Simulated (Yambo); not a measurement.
# TiSi (Amm2) in Yambo: further runs

One crystal, TiSi, is run at these levels: PBEsol; tasks: G0W0 quasiparticle levels, optical spectrum, optical spectrum by the Bethe-Salpeter equation.

Program: Yambo 5.3.0. These are calculated values, not measurements. Logs are shortened: lines on timing, memory, paths and dates and some standing lists are left out, and cuts for length are marked.

**1. The undisturbed crystal**

It takes space group Amm2 (No. 38, orthorhombic). Conventional cell: a = 3.799 Å, b = 3.613 Å, c = 4.279 Å, α = 90.00°, β = 90.00°, γ = 90.00°. Ti (site symmetry mm2) has 8 Si at 2.62 to 2.90 Å and 4 Ti at 2.80 Å as nearest neighbours. Si (site symmetry mm2) is surrounded by 8 Ti at 2.62 to 2.90 Å and 4 Si at 2.80 Å.

The cell comes from a database or a generator and needn't be the stable form of this composition.

**2. G0W0 quasiparticle levels, PBEsol (cell squeezed)**

The input, g0w00.in:

```
gw0
dyson
el_el_corr
rim_cut
HF_and_locXC
ppa
em1d
RandQpts= 1000000
RandGvec= 50 RL
EXXRLvcs= 84 Ry
VXCRLvcs= 84 Ry
Chimod= "HARTREE"
% BndsRnXp
 1 | 68 |
%
NGsBlkXp= 12 Ry
% LongDrXp
 1 | 1 | 1 |
%
PPAPntXp= 27.21138 eV
% GbndRnge
 1 | 68 |
%
GTermKind= "BG"
DysSolver= "n"
ExtendOut
% QPkrange
 1 | 1 | 6 | 12 |
 19 | 19 | 6 | 12 |
 21 | 21 | 6 | 12 |
%
```

The input, scf.in:

```
&CONTROL
  calculation = 'scf'
  prefix = 'pwscf'
  outdir = './tmp'
  pseudo_dir = './pseudo'
/
&SYSTEM
  ibrav = 0
  nat = 2
  ntyp = 2
  ecutwfc = 84
  nbnd = 14
  occupations = 'smearing'
  smearing = 'fd'
  degauss = 0.00367493
  force_symmorphic = .true.
/
&ELECTRONS
  conv_thr = 4d-10
  electron_maxstep = 120
  mixing_beta = 0.5
/
ATOMIC_SPECIES
Ti    47.8670 Ti.upf
Si    28.0850 Si.upf
CELL_PARAMETERS angstrom
   3.6404719349    0.0000000000    0.0000000000
   0.0000000000    1.7313287763    2.0502303494
   0.0000000000   -1.7313287763    2.0502303494
ATOMIC_POSITIONS crystal
Ti     0.0000000000    0.0448360000    0.0448360000
Si     0.5000000000    0.5566640000    0.5566640000
K_POINTS automatic
8 10 10 0 0 0
```

The input, nscf.in:

```
&CONTROL
  calculation = 'nscf'
  prefix = 'pwscf'
  outdir = './tmp'
  pseudo_dir = './pseudo'
/
&SYSTEM
  ibrav = 0
  nat = 2
  ntyp = 2
  ecutwfc = 84
  nbnd = 68
  occupations = 'smearing'
  smearing = 'fd'
  degauss = 0.00367493
  force_symmorphic = .true.
/
&ELECTRONS
  conv_thr = 1d-08
  diago_full_acc = .true.
  diago_thr_init = 1d-06
/
ATOMIC_SPECIES
Ti    47.8670 Ti.upf
Si    28.0850 Si.upf
CELL_PARAMETERS angstrom
   3.6404719349    0.0000000000    0.0000000000
   0.0000000000    1.7313287763    2.0502303494
   0.0000000000   -1.7313287763    2.0502303494
ATOMIC_POSITIONS crystal
Ti     0.0000000000    0.0448360000    0.0448360000
Si     0.5000000000    0.5566640000    0.5566640000
K_POINTS automatic
4 4 4 0 0 0
```

Potentials or basis: PseudoDojo 0.4.1 SR PBEsol standard.

Started as:

```sh
OMP_NUM_THREADS=1 pw.x -in scf.in > scf.out
OMP_NUM_THREADS=1 pw.x -in nscf.in > nscf.out
cd tmp/pwscf.save; p2y; mv SAVE ../..; cd ../..
OMP_NUM_THREADS=1 yambo
OMP_NUM_THREADS=1 yambo -F g0w00.in -J g0w00 -C g0w00_out
```

Yambo's report:

```text
[... sections 02.01 to 02.04 as in the set-up run ...]

  [02.05] Energies & Occupations
  ==============================

  [X] === General ===
  [X] Electronic Temperature                        :  0.258606E-1   300.100    [eV K]
  [X] Bosonic    Temperature                        :  0.258606E-1   300.100    [eV K]
  [X] Finite Temperature mode                       : yes
  [X] El. density                                   :  0.61908E+24 [cm-3]
  [X] Fermi Level                                   :  15.33009 [eV]

  [X] === Gaps and Widths ===
  [X] Conduction Band Min                           :  15.33009 [eV]
  [X] Valence Band Max                              :  15.33009 [eV]
  [X] Filled Bands                                  :   7
  [X] Metallic Bands                                :   8  10
  [X] Empty Bands                                   :   11   68

  [X] === Metallic Characters ===
  [X] N of el / N of met el                         :  16.00000   2.04549
  [X] Average metallic occ.                         :  0.170458

  [WARNING] [X] Metallic system

 [03] Transferred momenta grid and indexing
 ==========================================

 IBZ Q-points                                      :  21
 BZ  Q-points                                      :   64

 K/Q-points units:
 rlu = crystal or reduced units; cc = cartesian coordinates; iku = interal k-units

 Q [ 1]         [rlu]:  0.000000  0.000000  0.000000
 Q [ 2]         [rlu]:   0.0000      0.55329E-17  0.25000
 Q [ 3]         [rlu]:   0.0000     -0.11066E-16 -0.50000
 Q [ 4]         [rlu]:  0.000000  0.250000  0.250000
 Q [ 5]         [rlu]:  0.000000  0.250000  0.500000
 Q [ 6]         [rlu]:  0.000000  0.250000 -0.250000
 Q [ 7]         [rlu]:  0.000000 -0.500000 -0.500000
 Q [ 8]         [rlu]:  0.250000  0.000000  0.000000
 Q [ 9]         [rlu]:  0.25000      0.55329E-17  0.25000
 Q [10]         [rlu]:  0.25000     -0.11066E-16 -0.50000
 Q [11]         [rlu]:  0.250000  0.250000  0.250000
 Q [12]         [rlu]:  0.250000  0.250000  0.500000
 Q [13]         [rlu]:  0.250000  0.250000 -0.250000
 Q [14]         [rlu]:  0.250000 -0.500000 -0.500000
 Q [15]         [rlu]: -0.500000  0.000000  0.000000
 Q [16]         [rlu]: -0.50000      0.55329E-17  0.25000
 Q [17]         [rlu]: -0.50000     -0.11066E-16 -0.50000
 Q [18]         [rlu]: -0.500000  0.250000  0.250000
 Q [19]         [rlu]:  0.500000  0.250000  0.500000
 Q [20]         [rlu]: -0.500000  0.250000 -0.250000
 Q [21]         [rlu]: -0.500000 -0.500000 -0.500000

 [04] Coloumb potential Random Integration (RIM)
 ===============================================

  [04.01] RIM initialization
  ==========================

  * Diagonal components only detected *

  8 x (sBL volume)        :  0.177780 [a.u.]
  sBZ random points       :  1000000
  Points outside the sBZ  :   7983275
  RL volume               :  1.422241 [a.u.]
  Integrated volume       :  1.425220 [a.u.]

  [04.02] RIM integrals
  =====================

  Gamma point sphere radius             :  0.101995 [a.u.]
  Points outside the sphere             :   800245
  [Int_sBZ(q=0) 1/q^2]*(Vol_sBZ)^(-1/3) =:  7.604747
                                 should be <:  7.795600
  [WR./g0w00//ndb.RIM]------------------------------------------------------------
   Brillouin Zone Q/K grids (IBZ/BZ)                :   21   64   21   64
   Coulomb cutoff potential                         : none
   Coulombian RL components                         :   53
   Coulombian diagonal components                   : yes
   RIM random points                                :  1000000
   RIM  RL volume             [a.u.]                :  1.425220
   Real RL volume             [a.u.]                :  1.422241
   Eps^-1 reference component                       : 0
   Eps^-1 components                                :  0.000000  0.000000  0.000000
   RIM anysotropy factor                            :  0.000000

  Summary of Coulomb integrals for non-metallic bands |Q|[au] RIM/Bare

  Q [1] 0.100000E-4 0.975518 * Q [8] 0.228330 0.916066
  Q [2] 0.314198 1.099573 * Q [9] 0.388401 1.047399
[... 133 lines left out ...]
 <10|nlXC|10> = -12.32329  0.55084E-18 <10|lXC|10> = -20.63929  0.000000
 <11|nlXC|11> = -12.36507  0.76863E-18 <11|lXC|11> = -21.05947  0.000000
 <12|nlXC|12> = -6.671016  0.41319E-18 <12|lXC|12> = -11.91286  0.000000
[... 10 lines left out ...]
  Corrections @ K [21] :  [eV]
 <6|nlXC|6> = -15.92199 -0.65304E-17 <6|lXC|6> = -13.94105  0.18882E-15
 <7|nlXC|7> = -16.01401  0.21234E-16 <7|lXC|7> = -13.79661  0.23602E-16
 <8|nlXC|8> = -13.09207 -0.10540E-16 <8|lXC|8> = -11.77960  0.000000
 <9|nlXC|9> = -12.77982 -0.19225E-17 <9|lXC|9> = -20.02640  0.000000
 <10|nlXC|10> = -7.198811 -0.70644E-17 <10|lXC|10> = -11.52013  0.47204E-16
 <11|nlXC|11> = -8.375829 -0.16734E-17 <11|lXC|11> = -12.83415  0.23602E-16
 <12|nlXC|12> = -11.01869 -0.24034E-17 <12|lXC|12> = -19.26919  0.000000

  [07.01] Hartree-Fock occupations report
  =======================================

  [Hartree-Fock] === General ===
  [Hartree-Fock] Electronic Temperature             :  0.258606E-1   300.100    [eV K]
  [Hartree-Fock] Bosonic    Temperature             :  0.258606E-1   300.100    [eV K]
  [Hartree-Fock] Finite Temperature mode            : yes
  [Hartree-Fock] El. density                        :  0.61908E+24 [cm-3]
  [Hartree-Fock] Fermi Level                        :  15.33009 [eV]

  [Hartree-Fock] === Gaps and Widths ===
  [Hartree-Fock] Conduction Band Min                :  15.33009 [eV]
  [Hartree-Fock] Valence Band Max                   :  15.33009 [eV]
  [Hartree-Fock] Filled Bands                       :   7
  [Hartree-Fock] Metallic Bands                     :   8  10
  [Hartree-Fock] Empty Bands                        :   11   68

  [Hartree-Fock] === Metallic Characters ===
  [Hartree-Fock] N of el / N of met el              :  16.00000   2.04549
  [Hartree-Fock] Average metallic occ.              :  0.170458

  [WARNING] [Hartree-Fock] Metallic system

 [08] Dyson equation: Newton solver
 ==================================

 [WARNING] Response block size in GW reduced to 129     RL (6146    mHa)

  [08.01] G0W0 (W PPA)
  ====================

  [  GW  ] Bands range     :    1   68
  [GW/PPA] G damping       :  0.100000 [eV]

  QP @ state[ 1 ] K range:  1  1
  QP @ state[ 1 ] b range:   6  12
  QP @ state[ 2 ] K range:  19  19
  QP @ state[ 2 ] b range:   6  12
  QP @ state[ 3 ] K range:  21  21
  QP @ state[ 3 ] b range:   6  12
[... 71 lines left out ...]
   :: Time ordering fails/rest    :  0.499371
   :: Mean rel dev of PP cond     :  0.379411
   Current Q-pt index             :  19
   :: PP condition fails/total    :  0.382549
   :: Time ordering fails/rest    :  0.500243
   :: Mean rel dev of PP cond     :  0.382647
   Current Q-pt index             :  20
   :: PP condition fails/total    :  0.387236
   :: Time ordering fails/rest    :  0.500441
   :: Mean rel dev of PP cond     :  0.387362
   Current Q-pt index             :  21
   :: PP condition fails/total    :  0.375819
   :: Time ordering fails/rest    :  0.500048
   :: Mean rel dev of PP cond     :  0.375920

  [08.02] QP properties and I/O
  =============================

  Legend (energies in eV)
  - B  : Band       - Eo  : bare energy
  - E  : QP energy  - Z   : Renormalization factor
  - So : Sc(Eo)     - S   : Sc(E)
  - dSp: Sc derivative precision

  - lXC: Local XC (Perdew, Burke & Ernzerhof SOL(X)+Perdew, Burke & Ernzerhof SOL(C))
  -nlXC: non-Local XC (Hartree-Fock)

  QP [eV] @ K [1] (iku):  0.000000  0.000000  0.000000
   B=6 Eo= -2.80 E= -2.68 E-Eo=  0.12 Re(Z)=0.75 Im(Z)=-0.159934E-2 nlXC= -15.7829 lXC= -14.7635 So=  1.17967
   B=7 Eo= -1.56 E= -1.97 E-Eo= -0.41 Re(Z)=0.77 Im(Z)=-0.137041E-2 nlXC= -14.2185 lXC= -12.3266 So=  1.36364
   B=8 Eo= -1.36 E= -1.08 E-Eo=  0.28 Re(Z)=0.74 Im(Z)=-0.164475E-2 nlXC= -17.9707 lXC= -17.3809 So= 0.967958
   B=9 Eo=  1.82 E=  2.25 E-Eo=  0.43 Re(Z)=0.73 Im(Z)=-0.164936E-2 nlXC= -13.2100 lXC= -19.9693 So= -6.17647
   B=10 Eo=  2.68 E=  3.09 E-Eo=  0.41 Re(Z)=0.72 Im(Z)=-0.342669E-3 nlXC= -12.3233 lXC= -20.6393 So= -7.74765
   B=11 Eo=  3.23 E=  3.63 E-Eo=  0.40 Re(Z)=0.71 Im(Z)=-0.250514E-2 nlXC= -12.3651 lXC= -21.0595 So= -8.13330
   B=12 Eo=  5.89 E=  5.50 E-Eo= -0.40 Re(Z)=0.76 Im(Z)=-0.874605E-3 nlXC= -6.67102 lXC= -11.9129 So= -5.76530
[... 10 lines left out ...]
  QP [eV] @ K [21] (iku): -0.500000  0.000000 -0.500000
   B=6 Eo= -4.40 E= -4.43 E-Eo= -0.03 Re(Z)=0.75 Im(Z)= 0.101932E-3 nlXC= -15.9220 lXC= -13.9410 So=  1.94424
   B=7 Eo= -3.73 E= -3.82 E-Eo= -0.09 Re(Z)=0.75 Im(Z)=-0.234203E-2 nlXC= -16.0140 lXC= -13.7966 So=  2.09125
   B=8 Eo= -2.75 E= -3.14 E-Eo= -0.39 Re(Z)=0.76 Im(Z)=  0.04375 nlXC=-13.09207 lXC=-11.77960 So=  0.79456
   B=9 Eo=  2.46 E=  2.85 E-Eo=  0.39 Re(Z)=0.73 Im(Z)=-0.303981E-2 nlXC= -12.7798 lXC= -20.0264 So= -6.70838
   B=10 Eo=  2.74 E=  2.59 E-Eo= -0.15 Re(Z)=0.79 Im(Z)=-0.385650E-2 nlXC= -7.19881 lXC= -11.5201 So= -4.51538
   B=11 Eo=  2.80 E=  2.58 E-Eo= -0.22 Re(Z)=0.77 Im(Z)= 0.101315E-1 nlXC= -8.37583 lXC= -12.8341 So= -4.74711
   B=12 Eo=  4.72 E=  4.92 E-Eo=  0.20 Re(Z)=0.70 Im(Z)=  0.15162 nlXC=-11.01869 lXC=-19.26919 So= -7.97694

  [WR./g0w00//ndb.QP]-------------------------------------------------------------
   Lattice constants                                :  6.879495  3.874374  3.874374
   Coulomb cutoff potential                         : none
   Electronic Temperature                           :  300.1000 [K]
   Bosonic    Temperature                           :  300.1000 [K]
   Green`s function   energies                      : Perdew, Burke & Ernzerhof SOL(X)+Perdew, Burke & Ernzerhof SOL(C)
   wavefunctions                                    : Perdew, Burke & Ernzerhof SOL(X)+Perdew, Burke & Ernzerhof SOL(C)
   PPA    diel. fun.  energies                      : Perdew, Burke & Ernzerhof SOL(X)+Perdew, Burke & Ernzerhof SOL(C)
   wavefunctions                                    : Perdew, Burke & Ernzerhof SOL(X)+Perdew, Burke & Ernzerhof SOL(C)
   QP tot states                                    :  21
   GW solver                                        : Newton
   GW approximation                                 : PPA
   PPA imaginary Energy                             :  27.21138 ev
   RIM G`s                                          :   53
   RIM random pts                                   :  1000000
   dS/dw steps                                      :  2
   dS/dw step                                       :  0.100000 ev
   X G`s                                            :  129 used
   X G`s                                            :  129 disk
   X bands                                          :    1   68
   X poles                                          :  100.0000 o/o
   X e/h E range                                    : -1.000000 -1.000000 ev
   X Hxc Kernel                                     : HARTREE
   X BZ energy Double Grid                          : no
   X Optical Averaged directions                    : none
   Sc/G bands                                       :    1   68
   Sc/G damping                                     :  0.100000 ev
   Sc bands terminator                              : yes
   Sc terminator kind                               : BG
   Sc Terminator pole                               :  40.81708
   Sx RL components                                 :  2311

   QP @ state[ 1 ] K range                          :  1  1
   QP @ state[ 1 ] b range                          :   6  12
   QP @ state[ 2 ] K range                          :  19  19
   QP @ state[ 2 ] b range                          :   6  12
   QP @ state[ 3 ] K range                          :  21  21
   QP @ state[ 3 ] b range                          :   6  12
   GF energies kind                                 : Perdew, Burke & Ernzerhof SOL(X)+Perdew, Burke & Ernzerhof SOL(C)
   GF WF`s kind                                     : Perdew, Burke & Ernzerhof SOL(X)+Perdew, Burke & Ernzerhof SOL(C)
   Xs energies kind                                 : Perdew, Burke & Ernzerhof SOL(X)+Perdew, Burke & Ernzerhof SOL(C)
   Xs WF`s kind                                     : Perdew, Burke & Ernzerhof SOL(X)+Perdew, Burke & Ernzerhof SOL(C)
```

Run time: 4.7 min. Hardware: 1 thread of AMD EPYC 7R13 (Zen 3), shared host; peak memory 0.4 GiB.

Results:

```yaml
Band_gap_on_the_k_mesh_mean-field_level: none (metal or under the smearing width)
```

Quasiparticle terms (eV):
| k point | band | Kohn-Sham level | Vxc | Σx | Σc | Z | result |
| --- | --- | --- | --- | --- | --- | --- | --- |
| (0.000, 0.000, 0.000) | 6 | -2.80 | -14.76 | -15.78 | 1.18 | 0.75 | -2.68 |
| (0.000, 0.000, 0.000) | 7 | -1.56 | -12.33 | -14.22 | 1.36 | 0.77 | -1.97 |
| (0.000, 0.000, 0.000) | 8 | -1.36 | -17.38 | -17.97 | 0.97 | 0.74 | -1.08 |
| (0.000, 0.000, 0.000) | 9 | 1.82 | -19.97 | -13.21 | -6.18 | 0.73 | 2.25 |
| (0.000, 0.000, 0.000) | 10 | 2.68 | -20.64 | -12.32 | -7.75 | 0.72 | 3.09 |
| (0.000, 0.000, 0.000) | 11 | 3.23 | -21.06 | -12.37 | -8.13 | 0.71 | 3.63 |
| (0.000, 0.000, 0.000) | 12 | 5.89 | -11.91 | -6.67 | -5.77 | 0.76 | 5.50 |
| (-0.500, 0.250, -0.500) | 6 | -4.80 | -12.42 | -15.34 | 2.58 | 0.75 | -5.06 |
| (-0.500, 0.250, -0.500) | 7 | -3.59 | -13.63 | -15.61 | 1.78 | 0.76 | -3.74 |
| (-0.500, 0.250, -0.500) | 8 | 0.00 | -15.51 | -13.06 | -2.36 | 0.76 | 0.07 |
| (-0.500, 0.250, -0.500) | 9 | 0.57 | -14.46 | -10.39 | -4.14 | 0.77 | 0.52 |
| (-0.500, 0.250, -0.500) | 10 | 2.04 | -19.62 | -12.68 | -6.40 | 0.73 | 2.44 |
| (-0.500, 0.250, -0.500) | 11 | 3.18 | -17.34 | -10.99 | -6.12 | 0.74 | 3.35 |
| (-0.500, 0.250, -0.500) | 12 | 3.22 | -17.13 | -10.59 | -6.40 | 0.73 | 3.32 |
| (-0.500, -0.500, -0.500) | 6 | -4.40 | -13.94 | -15.92 | 1.94 | 0.75 | -4.43 |
| (-0.500, -0.500, -0.500) | 7 | -3.73 | -13.80 | -16.01 | 2.09 | 0.75 | -3.82 |
| (-0.500, -0.500, -0.500) | 8 | -2.75 | -11.78 | -13.09 | 0.79 | 0.76 | -3.14 |
| (-0.500, -0.500, -0.500) | 9 | 2.46 | -20.03 | -12.78 | -6.71 | 0.73 | 2.85 |
| (-0.500, -0.500, -0.500) | 10 | 2.74 | -11.52 | -7.20 | -4.52 | 0.79 | 2.59 |
| (-0.500, -0.500, -0.500) | 11 | 2.80 | -12.83 | -8.38 | -4.75 | 0.77 | 2.58 |

Caveat: the k mesh is coarse (spacing up to 0.59 Å⁻¹), so the values aren't converged; the plasmon-pole model is rough for a metal; the screening block or the number of bands is too small for a converged GW gap; the ground state has no gap, which makes the many-body step unreliable; this version prints the column dSc/dw multiplied by 27.2; the terminator is approximate in this version, by hundredths of an eV.

(Continued in part 2 of 3.)
